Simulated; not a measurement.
**CaSi2: settings compared**

input.yaml:

```yaml
crystal:
  lattice:
    - [3.904816, 0.0, 0.0]
    - [-1.952408, 3.381672, 0.0]
    - [0.0, 0.0, 5.274037]
  atoms:
    - { symbol: Ca, position: [0.0, 0.0, 0.0] }
    - { symbol: Si, position: [0.3333, 0.6667, 0.4] }
    - { symbol: Si, position: [0.6667, 0.3333, 0.6] }
  symmetry: { tolerance: 0.0003 }
kpoints:
  mp_grid: { grid: [5, 5, 4], shift: [0, 0, 0] }
magnetization:
  spin_polarized: false
scf:
  occupations: { method: fermi_dirac }
hamiltonian:
  pseudopotentials: { kind: paw }
  xc: r2scan
basis:
  ecutwfc: 500
output:
  forces: true
  stress: true
  eigenvalues: true
  write_density: true
  write_potential: true
  elf: true
  volumetric_format: npy
```

Run with:

```bash
dft run input.yaml --threads 1 --pin off --max-ram 2560MiB --backend cpu --events-out ev --progress --plain --runs-dir out
```

Origin of the cell: a database entry, scaled a little.

The smearing width isn't typed, so it takes its default of 0.1 eV.

Output of this run (shortened):

```
Warning: the atoms were moved onto the symmetric positions of the space group found under crystal.symmetry.tolerance 3.0e-4 (fractional; no operation is sought that the atoms, as they stand i […]
Pseudopotentials: kind: paw
Pseudopotential: Ca, paw, valence charge 10, recommended cutoff 500 eV (meta_gga), Ca.paw
Pseudopotential: Si, paw, valence charge 4, recommended cutoff 500 eV (meta_gga), Si.paw
Functional definition: r2SCAN
  exchange = r2scan_x(k0 = k0, k1 = k1, a1 = a1)
  correlation = r2scan_c
Crystal: 3 atoms, lattice volume = 69.643 Å³
Basis set: ecut = 500 eV, 1753 PW (Γ), exchange–correlation on 120×120×160 points (64 copies of the dense FFT grid, shifted against one another)
Bands: 13, of which v1, the nominal top of the filled ones, is band 9 counted from 1 (8 counted from 0)
Symmetry: 12 space group operations
[… 8 lines left out …]
Initial density: superposition of atomic densities (neutral atoms: chi_scale 0, normalization atom), corrected by the library's trained network
Functional: x = r2scan, c = r2scan; τ floored in thin density (d = 2e-4 eV/Å³)
SCF iter   1: F=—  HF=-3100.799529 eV  Δρ=5.70e-3  dr2=2.10e-2  dr2_τ=9.58e-3
SCF iter   2: F=—  HF=-3100.852040 eV  Δρ=2.56e-3  dr2=3.78e-3  dr2_τ=1.05e-4
SCF iter   3: F=—  HF=-3100.852525 eV  Δρ=4.92e-4  dr2=1.21e-4  dr2_τ=3.04e-5
SCF iter   4: F=—  HF=-3100.852565 eV  Δρ=4.92e-5  dr2=1.02e-6  dr2_τ=1.19e-7
SCF iter   5: F=—  HF=-3100.852567 eV  Δρ=1.30e-5  dr2=3.68e-7  dr2_τ=4.21e-9
SCF iter   6: F=-3100.852567 eV  HF=-3100.852567 eV  Δρ=4.63e-6  dr2=1.97e-8  dr2_τ=8.76e-10
SCF 1 converged in 6 iterations: F = -3100.852567 eV  dr2 = 1.97e-8
SCF converged after 6 iterations
Free energy (F): -3100.852567 eV
Harris-Foulkes:  -3100.852567 eV  (|F-HF|=1.74e-9)
Internal energy: -3100.845312 eV  (E = F + TS)
E sigma→0 (E₀):  -3100.848939 eV
Entropy (-TS):   -0.007255 eV (-2.418 meV/atom)
Fermi energy:    7.542350 eV
--- Per-component energies (eV) ---
  E_band       = -145.312076
  E_kinetic    = 355.627585
  E_local      = -833.115832  (includes V_loc(G=0)·N_el)
  E_nonlocal   = 112.393054
  E_hartree    = 280.879880
  E_xc         = -238.653046
  E_vxc        = -291.669566  (∫ρ·V_xc dr)
  E_paw        = -1902.276902  (= ΣΔE_a)
  E_vpaw       = -65.709425  (= ΣTr[D̂ρ^β])
  E_aug_tail   = 0.000005  (compensation charges beyond the density's cutoff)
  E_vtau       = 15.400232  (kinetic-family band-sum trace: ∫τ·v_τ [+ j·A + Jᵃ·Aᵃ] dr)
  E_ewald      = -875.326525
  E_core_change = -0.373531  (= ΣΔE_core)
  E_smearing   = -0.007255  (= −TS)
  Σ components = -3100.852567   (vs F -3100.852567, Δ=0.00e0)
--- Forces (eV/Å), atoms counted from 1 ---
  atom   1  Ca     0.000000    -0.000000     0.000000
  atom   2  Si     0.000000    -0.000000     1.037173
  atom   3  Si     0.000000     0.000000    -1.037173
  max |Σ_I F_I| component: 2.22e-16 eV/Å
--- Stress (GPa, compression-positive) ---
       -2.784130      -0.000000      -0.000000
       -0.000000      -2.784130      -0.000000
        0.000000      -0.000000      -6.431532
  P = ⅓ Tr σ = -3.9999 GPa (-39.999 kbar)
```

The same input was run again with these changes:

1. `basis.ecutwfc` 500 → "800 eV"; `kpoints.mp_grid.shift` [0, 0, 0] → [0.5, 0.5, 0.5]
2. `magnetization` { spin_polarized: false } → { spin_polarized: true } (starts: ferro); typed moments: Ca1 2, Si2 2, Si3 2
3. `scf.occupations.method` fermi_dirac → methfessel_paxton; `scf.occupations.width` default → 0.15

| run | end | SCF iterations | P (GPa) | max force component (eV/Å) | gap on mesh (eV) | moment (μB) | ΔE(σ→0) (meV/atom) |
| --- | --- | --- | --- | --- | --- | --- | --- |
| base | converged | 6 | -4.00 | 1.037 | none | – | 0 |
| 1 | converged | 6 | -4.05 | 0.984 | – | – | -13.92 |
| 2 | converged | 19 | -4.00 | 1.037 | none | 0.00 | 0.00 |
| 3 | converged | 6 | -4.01 | 1.039 | none | – | 0.60 |

Energies are compared only where functional, datasets, charge and starting cell are the same.

Caveats of the base run: the k mesh is coarse if the cell is a metal.

Run 1: the k mesh keeps only part of the crystal's symmetry.
Run 2: a starting moment was lost.

The base run ran for 2.8 s of wall time on 1 CPU thread(s) of a shared host, from the program's own first density.
